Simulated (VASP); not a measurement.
**AlAs (strained database structure): a PBE single-point calculation in VASP**

INCAR

```
NELM = 120
ISIF = 2
ISMEAR = -1
GGA = PE
LASPH = .TRUE.
LWAVE = .FALSE.
PREC = Accurate
LCHARG = .FALSE.
IBRION = -1
LREAL = .FALSE.
NBANDS = 16
EDIFF = 1E-7
NSW = 0
ENCUT = 520
SIGMA = 0.02
```

KPOINTS

```
KPOINTS created by Atomic Simulation Environment
0
Gamma
12 12 4
0 0 0
```

KPOINTS_OPT

```
special points
7
Reciprocal
0.0000000000 0.0000000000 0.0000000000 1
0.5000000000 0.0000000000 0.0000000000 1
0.3333333333 0.3333333333 0.0000000000 1
0.0000000000 0.0000000000 0.5000000000 1
0.5000000000 0.0000000000 0.5000000000 1
0.3333333333 0.3333333333 0.5000000000 1
0.0000000000 -0.5000000000 0.3723960000 1
```

POSCAR

```
Al As
 1.0000000000000000
     3.8588709388925473    0.0000000000288676    0.0000000000000000
    -1.9294354694712736    3.3418802629920203    0.0000000000000000
     0.0000000000000000    0.0000000000000000    6.5864299406000004
 Al  As
   2   2
Cartesian
 -0.0000000000166665  2.2279201753376361  0.0263806576984773
  1.9294354694379399  1.1139600876832521  3.3195956279984777
 -0.0000000000166665  2.2279201753376361  2.4501169999671228
  1.9294354694379399  1.1139600876832521  5.7433319702671239
```

VASP ran with the recommended PBE PAW datasets (16 valence electrons in the cell).

Command

```
mpirun -np 1 vasp_std
```

OSZICAR

```
N       E                     dE             d eps       ncg     rms          rms(c)
DAV:   1     0.410800931607E+02    0.41080E+02   -0.58588E+03  1824   0.813E+02
DAV:   2    -0.158165670509E+02   -0.56897E+02   -0.51714E+02  2584   0.123E+02
DAV:   3    -0.189620111283E+02   -0.31454E+01   -0.31325E+01  2432   0.297E+01
DAV:   4    -0.189936804871E+02   -0.31669E-01   -0.31665E-01  2192   0.360E+00
DAV:   5    -0.189943150166E+02   -0.63453E-03   -0.63452E-03  2624   0.524E-01    0.485E+00
DAV:   6    -0.185830577726E+02    0.41126E+00   -0.41997E-01  2192   0.291E+00    0.282E+00
DAV:   7    -0.184996655696E+02    0.83392E-01   -0.28899E-01  2440   0.241E+00    0.901E-01
DAV:   8    -0.185003229387E+02   -0.65737E-03   -0.17404E-02  2048   0.705E-01    0.164E-01
DAV:   9    -0.185006792463E+02   -0.35631E-03   -0.75831E-04  2432   0.160E-01    0.762E-02
DAV:  10    -0.185008897698E+02   -0.21052E-03   -0.28161E-04  2080   0.940E-02    0.199E-02
DAV:  11    -0.185008873367E+02    0.24331E-05   -0.21664E-05  2448   0.237E-02    0.108E-02
DAV:  12    -0.185008874017E+02   -0.65005E-07   -0.26364E-06  2200   0.903E-03    0.328E-03
DAV:  13    -0.185008877512E+02   -0.34946E-06   -0.72524E-07  2448   0.418E-03    0.190E-03
DAV:  14    -0.185008878614E+02   -0.11018E-06   -0.54364E-08  1632   0.132E-03    0.375E-04
DAV:  15    -0.185008878429E+02    0.18410E-07   -0.11723E-08  1152   0.623E-04
   1 F= -.18500888E+02 E0= -.18500888E+02  d E =-.124371E-10
       N       E                     dE             ncg
DAV:   1     0.215077462133E+04   -0.24562E+04      224
DAV:   2     0.174900795586E+04   -0.40177E+03      328
DAV:   3     0.172949491676E+04   -0.19513E+02      280
DAV:   4     0.172929308675E+04   -0.20183E+00      280
DAV:   5     0.172928890442E+04   -0.41823E-02      272
DAV:   6     0.172928875093E+04   -0.15349E-03      288
DAV:   7     0.172928874312E+04   -0.78165E-05      288
DAV:   8     0.172928874268E+04   -0.43831E-06      280
DAV:   9     0.172928874265E+04   -0.23736E-07      184
```

From OUTCAR

```
k-points           NKPTS =     57   k-points in BZ     NKDIM =     57   number of bands    NBANDS=     16

   NELECT =      16.0000    total number of electrons

   dimension x,y,z NGX =    30 NGY =   30 NGZ =   50
   dimension x,y,z NGXF=    60 NGYF=   60 NGZF=  100

  energy-cutoff  :      520.00
  volume of cell :       84.94
      direct lattice vectors                 reciprocal lattice vectors
     3.858870939  0.000000000  0.000000000     0.259143158  0.149616372  0.000000000
    -1.929435469  3.341880263  0.000000000    -0.000000000  0.299232744  0.000000000
     0.000000000  0.000000000  6.586429941     0.000000000  0.000000000  0.151827319

 k-points in reciprocal lattice and weights: KPOINTS created by Atomic Simulation Env
   0.00000000  0.00000000  0.00000000       0.002
   0.08333333  0.00000000  0.00000000       0.010
   0.16666667  0.00000000  0.00000000       0.010
   0.25000000  0.00000000  0.00000000       0.010
   0.33333333  0.00000000  0.00000000       0.010
   0.41666667  0.00000000  0.00000000       0.010
   0.50000000  0.00000000  0.00000000       0.005
   0.08333333  0.08333333  0.00000000       0.010
   ...

 E-fermi :   5.0886

 k-point     1 :       0.0000    0.0000    0.0000
  band No.  band energies     occupation
      1      -7.7887      2.00000
      2      -6.3345      2.00000
      3      -1.5367      2.00000
      4       3.7640      2.00000
      5       3.7640      2.00000
      6       4.1724      2.00000
      7       4.7021      2.00000
      8       4.7021      2.00000
      9       6.9603      0.00000
     10       7.0001      0.00000
     11       8.8265      0.00000
     12       8.8265      0.00000
     13       9.0043      0.00000
     14      10.4096      0.00000
     15      10.4096      0.00000
     16      12.0039      0.00000

 k-point     2 :       0.0833    0.0000    0.0000
  band No.  band energies     occupation
      1      -7.7200      2.00000
      2      -6.2808      2.00000
      3      -1.4722      2.00000
      4       3.1664      2.00000
      5       3.6136      2.00000
      6       4.0603      2.00000
      7       4.1582      2.00000
      8       4.6274      2.00000
      9       7.3067      0.00000
     10       7.4923      0.00000
     11       8.7009      0.00000
     12       8.9959      0.00000
     13       9.2826      0.00000
     14      10.3295      0.00000
     15      10.6941      0.00000
     16      11.3554      0.00000

 k-point     3 :       0.1667    0.0000    0.0000
  band No.  band energies     occupation
      1      -7.5185      2.00000
      2      -6.1293      2.00000
      3      -1.2900      2.00000
      4       2.0482      2.00000
      5       2.9564      2.00000
      6       3.2722      2.00000
      7       3.9555      2.00000
      8       4.4135      2.00000
      9       7.5844      0.00000
     10       7.7541      0.00000
     11       9.1727      0.00000
     12       9.3546      0.00000
     13       9.3710      0.00000
     14      10.4697      0.00000
     15      10.9647      0.00000
     16      11.4018      0.00000

 k-point     4 :       0.2500    0.0000    0.0000
  band No.  band energies     occupation
      1      -7.1999      2.00000
      2      -5.9126      2.00000
      3      -1.0436      2.00000
      4       0.9973      2.00000
      5       1.7962      2.00000
      6       2.9019      2.00000
      7       3.6118      2.00000
      8       4.1343      2.00000
      9       7.1523      0.00000
     10       8.0760      0.00000
     11       8.6880      0.00000
     12       9.5100      0.00000
     13       9.5252      0.00000
     14      11.0674      0.00000
     15      11.7814      0.00000
     16      12.1349      0.00000

 k-point     5 :       0.3333    0.0000    0.0000
  band No.  band energies     occupation
      1      -6.8001      2.00000
      2      -5.6987      2.00000
      3      -0.9316      2.00000
      4       0.3686      2.00000
      5       0.7950      2.00000
      6       2.5962      2.00000
      7       3.1013      2.00000
      8       3.8805      2.00000
      9       6.7829      0.00000
     10       8.0226      0.00000
     11       8.3765      0.00000
     12       9.4085      0.00000
     13       9.5097      0.00000
     14      11.5844      0.00000
     15      12.4589      0.00000
     16      13.0285      0.00000

 k-point     6 :       0.4167    0.0000    0.0000
  band No.  band energies     occupation
      1      -6.3997      2.00000
      2      -5.5870      2.00000
      3      -1.1147      2.00000
      4      -0.0784      2.00000
      5       0.5517      2.00000
      6       2.3998      2.00000
      7       2.5437      2.00000
      8       3.7098      2.00000
      9       6.5439      0.00000
     10       7.7430      0.00000
     11       8.3200      0.00000
     12       9.2787      0.00000
     13       9.9153      0.00000
     14      11.5608      0.00000
     15      11.9227      0.00000
     16      13.4756      0.00000

 k-point     7 :       0.5000    0.0000    0.0000
  band No.  band energies     occupation
      1      -6.1960      2.00000
      2      -5.5887      2.00000
      3      -1.2123      2.00000
      4      -0.3765      2.00000
      5       0.7182      2.00000
      6       2.2514      2.00000
      7       2.3325      2.00000
      8       3.6502      2.00000
      9       6.4597      0.00000
     10       7.6464      0.00000
     11       8.2894      0.00000
     12       9.2273      0.00000
     13      10.3029      0.00000
     14      11.2398      0.00000
     15      11.7590      0.00000
     16      13.3986      0.00000

 k-point     8 :       0.0833    0.0833    0.0000
  band No.  band energies     occupation
      1      -7.5848      2.00000
      2      -6.1781      2.00000
      3      -1.3485      2.00000
      4       2.4198      2.00000
      5       3.0650      2.00000
      6       3.5398      2.00000
      7       4.0247      2.00000
      8       4.3982      2.00000
      9       7.6658      0.00000
     10       8.0031      0.00000
     11       8.4783      0.00000
     12       9.3921      0.00000
     13       9.6667      0.00000
     14      10.2349      0.00000
     15      10.7670      0.00000
     16      11.4330      0.00000

 k-point     9 :       0.1667    0.0833    0.0000
  band No.  band energies     occupation
      1      -7.3242      2.00000
      2      -5.9929      2.00000
      3      -1.1286      2.00000
      4       1.4503      2.00000
      5       2.1392      2.00000
      6       2.9463      2.00000
      7       3.7829      2.00000
      8       4.0487      2.00000
      9       7.8058      0.00000
     10       8.0658      0.00000
     11       8.9048      0.00000
     12       9.2265      0.00000
     13       9.7728      0.00000
     14      10.3862      0.00000
     15      10.9560      0.00000
     16      11.7433      0.00000

 k-point    10 :       0.2500    0.0833    0.0000
  band No.  band energies     occupation
      1      -6.9621      2.00000
      2      -5.7740      2.00000
      3      -0.9190      2.00000
      4       0.6380      2.00000
      5       1.1842      2.00000
      6       2.4521      2.00000
      7       3.3682      2.00000
      8       3.7113      2.00000
      9       7.4056      0.00000
     10       8.3963      0.00000
     11       8.4173      0.00000
     12       9.3331      0.00000
     13       9.6540      0.00000
     14      11.0922      0.00000
     15      11.8089      0.00000
     16      12.3736      0.00000

 k-point    11 :       0.3333    0.0833    0.0000
  band No.  band energies     occupation
      1      -6.5513      2.00000
      2      -5.6084      2.00000
      3      -0.9700      2.00000
      4       0.2033      2.00000
      5       0.5558      2.00000
      6       2.1279      2.00000
      7       2.8269      2.00000
      8       3.4549      2.00000
      9       7.1365      0.00000
     10       7.8634      0.00000
     11       8.5715      0.00000
     12       9.3211      0.00000
     13       9.8759      0.00000
     14      11.7031      0.00000
     15      12.1944      0.00000
     16      12.6039      0.00000

 k-point    12 :       0.4167    0.0833    0.0000
  band No.  band energies     occupation
      1      -6.2152      2.00000
      2      -5.5751      2.00000
      3      -1.1331      2.00000
      4      -0.2769      2.00000
      5       0.7024      2.00000
      6       2.0006      2.00000
      7       2.3335      2.00000
      8       3.3190      2.00000
      9       7.0076      0.00000
     10       7.5858      0.00000
     11       8.5466      0.00000
     12       9.4071      0.00000
     13      10.3199      0.00000
     14      11.3678      0.00000
     15      11.7832      0.00000
     16      13.4906      0.00000

 ...

  Total        5.3396758      5.3396758      2.9678694     -0.0000000      0.0000000      0.0000000
  in kB      100.7219812    100.7219812     55.9827400     -0.0000000      0.0000000      0.0000000
  external PRESSURE =      85.8089008 kB  Pullay stress =       0.0000000 kB

 POSITION                                       TOTAL-FORCE (eV/Angst)
 -----------------------------------------------------------------------------------
     -0.00000      2.22792      0.02638        -0.000000      0.000000      0.024242
      1.92944      1.11396      3.31960         0.000000     -0.000000      0.024242
     -0.00000      2.22792      2.45012         0.000000     -0.000000     -0.024242
      1.92944      1.11396      5.74333        -0.000000      0.000000     -0.024242
 -----------------------------------------------------------------------------------
    total drift:                               -0.000000     -0.000000     -0.000178

  FREE ENERGIE OF THE ION-ELECTRON SYSTEM (eV)
  ---------------------------------------------------
  free  energy   TOTEN  =       -18.5008878429 eV

  energy  without entropy=      -18.5008878429  energy(sigma->0) =      -18.50088784
```

The gap between bands v and c is 1.49 eV, the least direct gap is 2.26 eV and the pressure is 8.6 GPa. The largest force is 0.02 eV/Å.

Band v is the last that the valence electrons fill when counted band by band, and c is the next.

The run took about 89 s on one core of a shared host (Intel Xeon Platinum 8488C) and held 0.26 GiB at most.
